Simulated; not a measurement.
Crystal: LiO.

```
CELL_PARAMETERS angstrom
2.53812 0.00000 0.00000
0.00000 2.53812 0.00000
0.00000 0.00000 2.53812
ATOMIC_POSITIONS crystal
O 0.00000 0.00000 0.00000
Li 0.50000 0.50000 0.50000
```

The cell comes from a database or a generator and needn't be the stable form of this composition.

```yaml
Program: an electronic-structure code
Task: relaxation of cell and atoms
Functional: revPBE
Dispersion: D4
Potentials_or_basis: all-electron LAPW, scalar-relativistic
Basis_error_allowed: 0.001 eV/atom
k_mesh: 10 × 10 × 10
Occupations: fermi-dirac, width 0.05 eV
Spin: no spin polarisation
```

At the start: volume 8.18 Å³/atom.

Problem. How do energy, volume and symmetry change on relaxing?

Solution. Over 5 steps the energy falls by 8.2 meV/atom and the volume is 7.67 Å³/atom (-6.2 %); space group Pm-3m (No. 221, to 0.05 Å).

Step by step:
| step | energy change (eV) | largest force (eV/Å) | volume (Å³) |
| --- | --- | --- | --- |
| 1 | 0.0000 | 0.0000 | 16.35 |
| 2 | -0.0101 | 0.0000 | 15.95 |
| 3 | -0.0164 | 0.0000 | 15.26 |
| 4 | -0.0164 | 0.0000 | 15.33 |
| 5 | -0.0164 | 0.0000 | 15.33 |

Final structure:
```xyz
2
Lattice="2.4843 0.0000 0.0000 0.0000 2.4843 0.0000 0.0000 0.0000 2.4843" Properties=species:S:1:pos:R:3 pbc="T T T"
O     0.0000    0.0000    0.0000
Li    1.2421    1.2421    1.2421
```

Time and hardware: the revPBE+D4 cell relaxation behind this (2 atoms in its input) took 13 s of wall time on one thread of Arm Neoverse V1, with a peak memory of 0.24 GiB. Launch command: `dft run input.yaml --threads 1 --pin off --max-ram 3072MiB --backend cpu --events-out ev --progress --plain --runs-dir out`. The host was shared, so the time is rough. The program was a development build.
